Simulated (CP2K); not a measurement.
## AgO in CP2K: convergence with cutoff ry

The system is AgO.

```xyz
2
Lattice="3.4054 0.0000 0.0000 1.7027 2.9492 0.0000 1.7027 0.9831 2.7805" Properties=species:S:1:pos:R:3 pbc="T T T"
Ag   -0.0072    0.0694    0.0436
O     5.1165    2.9167    2.0442
```

The cell isn't the ideal one: atoms moved at random, drawn with an rms of 0.15 Å.

| Item | Value |
| --- | --- |
| Program | CP2K 2026.2 |
| Task | single point |
| Functional | LDA |
| Potentials or basis | GTH_POTENTIALS Ag GTH-PADE-q11, O GTH-PADE-q6; DZVP-MOLOPT-PBE-GTH basis |
| Density cutoff | 1633 eV |
| k mesh | 7 × 7 × 7 |
| Occupations | fermi-dirac, width 0.05 eV |
| Spin | no spin polarisation |

These are the settings of the first run; the series varies cutoff ry, with any setting tied to it.

Hardware: 1 thread of Intel(R) Xeon(R) Processor @ 2.70GHz, on a shared host.

Question: The values tried are 120 Ry, 180 Ry, 250 Ry, 330 Ry, 420 Ry, 510 Ry, 600 Ry, 750 Ry, 960 Ry, loosest first. From which on does the pressure stay within 0.1 GPa of the tightest run that finished?

Answer: From 180 Ry on.

```csv
cutoff ry,"energy less the tightest run, at zero smearing (meV/atom)",pressure (GPa),largest force (eV/Å),SCF cycles,CPU time (s),peak memory (GiB)
120 Ry,-3.54,10.25,-,14,91,0.29
180 Ry,0.08,10.05,0.779,14,81,0.29
250 Ry,0.22,10.02,0.778,14,81,0.31
330 Ry,0.12,10.02,0.768,14,86,0.32
420 Ry,0.01,10.03,0.769,14,76,0.33
510 Ry,0.03,10.03,0.765,14,73,0.35
600 Ry,-0.02,10.03,0.769,14,100,0.37
750 Ry,0.00,10.03,0.765,14,120,0.41
960 Ry,0.00,10.03,0.765,14,160,0.43
```

Against the tightest run, the energy stays within 1 meV/atom from 180 Ry on; the largest force stays within 0.005 eV/Å from 330 Ry on. The tightest run that finished is the yardstick and may itself not be fully converged.

Caveat, for the tightest run too: the basis of atomic orbitals isn't converged, which shifts pressures, moduli and gaps; an odd number of electrons without spin polarisation forces a metal; a magnetic or distorted state may lie lower.
